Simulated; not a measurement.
The system is MgSe.

```
Se Mg
1.0
     0.00000    2.72550    2.72550
     2.72550    0.00000    2.72550
     2.72550    2.72550    0.00000
Se Mg
1 1
Direct
  0.50000 0.50000 0.50000
  0.00000 0.00000 0.00000
```

```yaml
Program: an electronic-structure code
Task: single point
Functional: PBE
Potentials_or_basis: all-electron LAPW, scalar-relativistic
Cutoff: 192 eV (chosen from the basis error)
Basis_error_allowed: 0.001 eV/atom
k_mesh: 8 × 8 × 8
Occupations: fermi-dirac, width 0.05 eV
Spin: no spin polarisation
```

On this cell: pressure 2.0 GPa; largest force zero by symmetry; band gap on the k mesh 1.82 eV, indirect (least direct gap 2.60 eV).

The same run follows on a disturbed copy (atoms moved at random, drawn with an rms of 0.05 Å):

```
Se Mg
1.0
     0.00000    2.72550    2.72550
     2.72550    0.00000    2.72550
     2.72550    2.72550    0.00000
Se Mg
1 1
Direct
  0.48691 0.50455 0.49757
  0.00322 0.99083 0.99151
```

Q: What changes?

A: The energy moves by +2.4 meV/atom; pressure 2.1 GPa; largest force 0.153 eV/Å; band gap on the k mesh 1.82 eV, indirect (least direct gap 2.60 eV).

Forces in eV/Å, atoms in the order of the input:
```
Se  -0.136  0.069  0.017
Mg   0.136 -0.069 -0.017
```

Stress tensor (GPa, compression positive):
```
2.29 0.02 0.00
0.02 2.08 0.00
0.00 0.00 2.00
```

A k mesh can miss the band edges.

Run times: of two timed runs behind this (PBE single point; inputs of 2 atoms), the shorter needed 7.4 s of wall time and the longer 63 s, on one thread of Intel Xeon Platinum 8259CL (Skylake/Cascade Lake). Launch command: `dft run input.yaml --threads 1 --pin off --max-ram 2560MiB --backend cpu --events-out ev --progress --plain --runs-dir out`. The hosts were shared with other jobs. The program was a development build.
